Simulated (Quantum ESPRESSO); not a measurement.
Input of a Quantum ESPRESSO 7.5 run:

File pw.in:

```
&CONTROL
  calculation = 'scf'
  prefix = 'pwscf'
  outdir = './tmp'
  pseudo_dir = './pseudo'
  tprnfor = .true.
  tstress = .true.
  disk_io = 'nowf'
/
&SYSTEM
  ibrav = 0
  nat = 2
  ntyp = 1
  ecutwfc = 55
  ecutrho = 440
  nbnd = 28
  occupations = 'smearing'
  smearing = 'fd'
  degauss = 0.00367493
  nspin = 2
  starting_magnetization(1) = 0.1176
/
&ELECTRONS
  conv_thr = 4d-10
  electron_maxstep = 120
  mixing_beta = 0.3
/
ATOMIC_SPECIES
Co    58.9332 Co_pbe_v1.2.uspp.F.UPF
CELL_PARAMETERS angstrom
   0.0000000000   -2.8046400000    0.0000000000
  -2.8046400000    0.0000000000    0.0000000000
   0.0000000000    0.0000000000   -2.8046400000
ATOMIC_POSITIONS crystal
Co     0.4688300700    0.4336514500    0.6118206900
Co     0.0311699300    0.0663485500    0.8881793100
K_POINTS automatic
9 9 9 0 0 0
```

Potentials or basis: SSSP 1.3 efficiency PBE.

The run is started by

```sh
$ OMP_NUM_THREADS=1 pw.x -in pw.in > pw.out
```

Problem. Estimate the pressure.

Solution. 56.2 GPa.

Problem. Estimate the site moments.

Solution. Co +1.48 μB.

Stress tensor (GPa, compression positive):
```
 59.34  25.70 -32.45
 25.70  88.42 -20.71
-32.45 -20.71  20.81
```

Caveat: the pressure on the cell as given is tens of GPa.

Run time: the PBE single point behind this (2 atoms in its input) took 2.4 min of wall time on one thread of AMD EPYC 9R45 (Zen 5). The host was shared, so the time is rough.
